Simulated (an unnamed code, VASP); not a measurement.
**GaP in VASP and in the unnamed code**

File INCAR:

```
SYSTEM = GaP
  PREC = Accurate
  ENCUT = 580
  EDIFF = 1E-6
  ISMEAR = -1
  SIGMA = 0.05
  LREAL = .FALSE.
  LASPH = .TRUE.
  NELM = 60
  ALGO = Normal
  ISIF = 3
  LWAVE = .FALSE.
  LCHARG = .FALSE.
  GGA = PE
  IBRION = 2
  NSW = 60
  EDIFFG = -0.01
```

The input KPOINTS:

```
Automatic mesh
0
G
  8 8 4
  0 0 0
```

The input POSCAR:

```
GaP
1.0
    3.8417188846      0.0000000000      0.0000000000
   -1.9208594423      3.3270261483      0.0000000000
    0.0000000000      0.0000000000      6.3329327300
Ga P
2 2
Direct
    0.3333333333      0.6666666667      0.0000544900
    0.6666666667      0.3333333333      0.5000544900
    0.3333333333      0.6666666667      0.3739455100
    0.6666666667      0.3333333333      0.8739455100
```

The input input.yaml:

```yaml
crystal:
  lattice:
    - [3.8417188846, 0.0, 0.0]
    - [-1.9208594423, 3.3270261483, 0.0]
    - [0.0, 0.0, 6.33293273]
  atoms:
    - { symbol: Ga, position: [0.3333333333, 0.6666666667, 5.449e-05] }
    - { symbol: Ga, position: [0.6666666667, 0.3333333333, 0.50005449] }
    - { symbol: P, position: [0.3333333333, 0.6666666667, 0.37394551] }
    - { symbol: P, position: [0.6666666667, 0.3333333333, 0.87394551] }
hamiltonian:
  xc: pbe
  pseudopotentials: { kind: paw }
kpoints:
  mp_grid: { grid: [8, 8, 4] }
scf:
  occupations: { method: fermi_dirac, width: 0.05 }
output:
  forces: true
  stress: true
  write_density: true
  write_potential: true
  elf: true
  volumetric_format: npy
relax:
  f_tol: 0.01
  max_steps: 40
  cell: { stress_tol: 0.05 }
```

Measurements of this composition are mostly on another form, of space group No. 216.

Alike in both runs: task relaxation of cell and atoms; functional PBE; k mesh 8 × 8 × 4; occupations fermi-dirac, width 0.05 eV; no spin polarisation.

|  | VASP | unnamed code |
| --- | --- | --- |
| version | VASP 6.6.1 | unnamed code |
| potentials or method | VASP PAW PBE potentials, release 64 (Ga, P) | unnamed-code PAW |
| plane-wave cutoff (eV) | 580 | 420 |
| valence electrons in the cell | 16 | 36 |

VASP gave:

| Property | Result |
| --- | --- |
| gap on the k mesh at the Fermi level, each at its own relaxed structure (eV) | 1.29 |
| relaxed volume (Å³/atom) | 21.17 |
| relaxed cell length with the largest relative difference (Å) | 6.427 |
| energy change over the relaxation (meV/atom) | -11 |

Problem. Estimate the unnamed code's values.

Solution. gap on the k mesh at the Fermi level, each at its own relaxed structure (eV): 1.29; relaxed volume (Å³/atom): 20.85; relaxed cell length with the largest relative difference (Å): 6.394; energy change over the relaxation (meV/atom): -5.

The two sets of potentials don't hold the same shells in valence.

Caveats: the plane-wave basis is chosen anew once the cell has moved, so the energies of steps on either side of that aren't comparable (unnamed code). A k mesh can miss the band edges. A hybrid or GW would open this gap; PBE tends to underestimate it.

Time and hardware:

- unnamed code: 27 s of wall time on 2 threads of an AMD EPYC (Zen 3), started by `dft run input.yaml --threads 2 --pin off --max-ram 5632MiB --backend cpu --events-out ev --progress --plain --runs-dir out`.

Each time is that of a single run on a host shared with other jobs, which can slow it. The unnamed code's time covers its whole relaxation, of 4 steps. The unnamed code was a development build.
